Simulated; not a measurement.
GaAs:

```xyz
4
Lattice="3.9936 0.0000 0.0000 -1.9968 3.4586 0.0000 0.0000 0.0000 6.5861" Properties=species:S:1:pos:R:3 pbc="T T T"
As    1.9968    1.1529    5.7564
As    0.0000    2.3057    2.4633
Ga    1.9968    1.1529    3.2929
Ga    0.0000    2.3057    6.5860
```

Measurements of this composition are mostly on another form, of space group No. 216.

A run of the program on this cell left the log below. Logs are shortened: lines on timing, memory, paths and dates and some standing lists are left out, and cuts for length are marked.

```text
Warning: RAYON_NUM_THREADS=2 ignored (pool sized by the plan → 2); use --threads N
Engine: dft, x86_64-unknown-linux-gnu
Pseudopotentials: kind: paw
Pseudopotential: As, paw, valence charge 15, recommended cutoff 420 eV (normal), As.paw
Pseudopotential: Ga, paw, valence charge 13, recommended cutoff 420 eV (normal), Ga.paw
Functional definition: PBE
  parameter kappa = 0.804
  parameter beta = 0.06672455060314922
  exchange = pbe_x(kappa = kappa, mu = beta*pi^2/3)
  correlation = pbe_c(beta = beta)
Crystal: 4 atoms, lattice volume = 90.968 Å³
Basis set: ecut = 420 eV, 1763 PW (Γ), exchange–correlation on 54×54×90 points (8 copies of the dense FFT grid, shifted against one another)
Bands: 34, of which v1, the nominal top of the filled ones, is band 28 counted from 1 (27 counted from 0)
Symmetry: 12 space group operations
Space group: P63mc (ITA 186), of the structure as read, at distance tolerance 4.5e-5 Å
k-points: 30 of 256 (time reversal used)
Non-local potential: As, projectors of the file, l = 0: 2, l = 1: 2, l = 2: 3, l = 3: 1
Non-local potential: Ga, projectors of the file, l = 0: 2, l = 1: 2, l = 2: 3, l = 3: 1
PAW form: soft (Blöchl's): semilocal exchange-correlation on the pseudo side does not see the compensation charge
PAW one-centre angular grid: As, 590 points (default); XC on 64 Gauss nodes
PAW one-centre angular grid: Ga, 590 points (default); XC on 64 Gauss nodes
Initial density: superposition of atomic densities (neutral atoms: chi_scale 0, normalization atom), corrected by the library's trained network
Initial wavefunctions: pseudopotential atomic-orbital guess
Functional: x = pbe(κ = 0.804, μ = 0.2195149727645171), c = pbe(β = 0.06672455060314922)
SCF iter   1: F=—  HF=-17279.639982 eV  |F-HF|=—  |Δ(HF+E_count)|=         —  Δρ=1.59e-3  dr2=3.69e-3  ethr=1.77e-3  ⟨swp⟩=6.1  Hψ=3893  notcnv=0
preconditioner: auto → Resta (q_TF=auto, 2.516 Å⁻¹)  ε∞=3.5  [insulator: Δε(μ)=0.461 eV  Ē_g=14.629 eV  σ=0.029 eV  W_gap=1.00  n_scr=22 (ndim 8)  ℏωp=23.4 eV  f_vac=0.083  D(μ)=0.00/eV (n_scr^D=0)  ε∞_Penn≈3.5]
SCF iter   2: F=—  HF=-17279.637775 eV  |F-HF|=—  |Δ(HF+E_count)|=   2.21e-3  Δρ=8.88e-4  dr2=8.54e-4  ethr=6.60e-6  ⟨swp⟩=2.0  Hψ=1881  notcnv=0  defer=28
SCF iter   3: F=—  HF=-17279.637628 eV  |F-HF|=—  |Δ(HF+E_count)|=   1.47e-4  Δρ=3.77e-4  dr2=2.09e-4  ethr=1.53e-6  ⟨swp⟩=2.0  Hψ=1504  notcnv=0  defer=9
automatic band count: iteration 3 solves 33 bands in place of 34: the levels show a gap, and the empty bands left out lie too high to hold charge; the band table lists the bands solved (type scf.n_extra_bands for more)
SCF iter   4: F=—  HF=-17279.637659 eV  |F-HF|=—  |Δ(HF+E_count)|=   3.13e-5  Δρ=1.63e-4  dr2=2.56e-5  ethr=3.73e-7  ⟨swp⟩=2.0  Hψ=1215  notcnv=0  defer=9
SCF iter   5: F=—  HF=-17279.637665 eV  |F-HF|=—  |Δ(HF+E_count)|=   5.05e-6  Δρ=4.87e-5  dr2=2.39e-6  ethr=4.57e-8  ⟨swp⟩=2.0  Hψ=1517  notcnv=0  defer=9
SCF iter   6: F=-17279.637666 eV  HF=-17279.637666 eV  |F-HF|=1.62e-8  |Δ(HF+E_count)|=   1.24e-6  Δρ=9.22e-6  dr2=8.47e-8  ethr=1.79e-10  ⟨swp⟩=4.4  Hψ=4694  notcnv=0
SCF 1 converged in 6 iterations: F = -17279.637666 eV  dr2 = 8.47e-8
  greatest PAW one-centre occupation: 0.999 electrons in one spin orbital (limit 2), on the As atom at site 1 (counted from 0), in its partial waves of l = 2
SCF converged after 6 iterations
Free energy (F): -17279.637666 eV
Harris-Foulkes:  -17279.637666 eV  (|F-HF|=1.62e-8)
Internal energy: -17279.637666 eV  (E = F + TS)
E sigma→0 (E₀):  -17279.637666 eV
Fermi energy:    8.423897 eV
--- Per-component energies (eV) ---
  E_band       = -628.325940
  E_kinetic    = 438.632492
  E_local      = -7865.048562  (includes V_loc(G=0)·N_el)
  E_nonlocal   = -491.429718
  E_hartree    = 3961.897363
  E_xc         = -296.765247
  E_vxc        = -274.767600  (∫ρ·V_xc dr)
  E_paw        = -7648.777052  (= ΣΔE_a)
  E_vpaw       = -359.511784  (= ΣTr[D̂ρ^β])
  E_aug_tail   = -0.000242  (compensation charges beyond the density's cutoff)
  E_ewald      = -5378.146699
  E_smearing   = -0.000000  (= −TS)
  E_closure    = -0.000000  (closes the sum)
  Σ components = -17279.637666   (vs F -17279.637666, Δ=0.00e0)
--- Forces (eV/Å), atoms counted from 1 ---
  atom   1  As     0.00000000     0.00000000    -0.01396676
  atom   2  As     0.00000000    -0.00000000    -0.01396676
  atom   3  Ga    -0.00000000     0.00000000     0.01395329
  atom   4  Ga    -0.00000000    -0.00000000     0.01395329
  max |Σ_I F_I| component: 2.69e-5 eV/Å
--- Stress (GPa, compression-positive) ---
        2.780441       0.000000       0.000000
       -0.000000       2.780441       0.000000
        0.000000       0.000000       2.662046
  P = ⅓ Tr σ = 2.7410 GPa (27.410 kbar)
--- Band table (eV; the first three rows and the last of 30) ---
  k-point 0: bands = ["-27.0339", "-27.0336", "-27.0308", "-27.0308", "-27.0303", "-27.0303", "-27.0220", "-27.0220", "-27.0214", "-27.0214", "-6.7627", "-6.6842", "-6.6811", "-6.6811", "-6.6685", "-6.6685", "-6.6133", "-6.6133", "-6.6012", "-6.6012", "-4.5961", "-2.8694", "1.4874", "6.9441", "6.9441", "8.0054", "8.1886", "8.1886", "8.6580", "8.8985", "11.6801", "11.6801", "12.0444"]
  k-point 1: bands = ["-27.0338", "-27.0337", "-27.0307", "-27.0307", "-27.0304", "-27.0304", "-27.0219", "-27.0219", "-27.0215", "-27.0215", "-6.7521", "-6.6969", "-6.6796", "-6.6796", "-6.6707", "-6.6707", "-6.6112", "-6.6112", "-6.6026", "-6.6026", "-4.4175", "-3.2486", "2.2212", "6.0581", "7.0892", "7.0892", "7.9537", "7.9537", "9.0932", "9.9411", "11.9137", "11.9137", "12.1720"]
  k-point 2: bands = ["-27.0338", "-27.0338", "-27.0306", "-27.0306", "-27.0306", "-27.0306", "-27.0217", "-27.0217", "-27.0217", "-27.0217", "-6.7255", "-6.7255", "-6.6755", "-6.6755", "-6.6755", "-6.6755", "-6.6066", "-6.6066", "-6.6066", "-6.6066", "-3.9176", "-3.9176", "3.9273", "3.9273", "7.4799", "7.4799", "7.4799", "7.4799", "9.6253", "9.6253", "12.4936", "12.4936", "12.4936"]
  k-point 29: bands = ["-27.0331", "-27.0331", "-27.0305", "-27.0305", "-27.0302", "-27.0302", "-27.0215", "-27.0215", "-27.0212", "-27.0212", "-6.7764", "-6.7764", "-6.6539", "-6.6539", "-6.6523", "-6.6523", "-6.6126", "-6.6126", "-6.6067", "-6.6067", "-2.3165", "-2.3165", "1.4851", "1.4851", "4.5135", "4.5135", "6.4019", "6.4019", "10.2235", "10.2235", "12.9788", "12.9788", "13.6814"]
```

Problem. Write the input and the command behind it.

Solution. Single point with PBE, no spin polarisation. The files as run (others can give the same):

input.yaml
```yaml
crystal:
  lattice:
    - [3.9935904432, 0.0, 0.0]
    - [-1.9967952216, 3.4585507761, 0.0]
    - [0.0, 0.0, 6.58610919]
  atoms:
    - { symbol: As, position: [0.6666666667, 0.3333333333, 0.8740159] }
    - { symbol: As, position: [0.3333333333, 0.6666666667, 0.3740159] }
    - { symbol: Ga, position: [0.6666666667, 0.3333333333, 0.4999841] }
    - { symbol: Ga, position: [0.3333333333, 0.6666666667, 0.9999841] }
hamiltonian:
  xc: pbe
  pseudopotentials: { kind: paw }
kpoints:
  mp_grid: { grid: [8, 8, 4] }
scf:
  occupations: { method: gaussian, width: 0.029 }
output:
  forces: true
  stress: true
  eigenvalues: true
```

Potentials or basis: built-in PAW.
Run with:
```bash
$ dft run input.yaml --threads 2 --pin off --max-ram 5632MiB --backend cpu --events-out ev --progress --plain --runs-dir out
```

Cost: the PBE single point behind this (4 atoms in its input) needed 7 s of wall time on 2 threads of Intel Xeon at 2.5 GHz (Skylake/Cascade Lake), with a peak memory of 0.4 GiB. The host was shared, so the time is rough. The program was a development build.
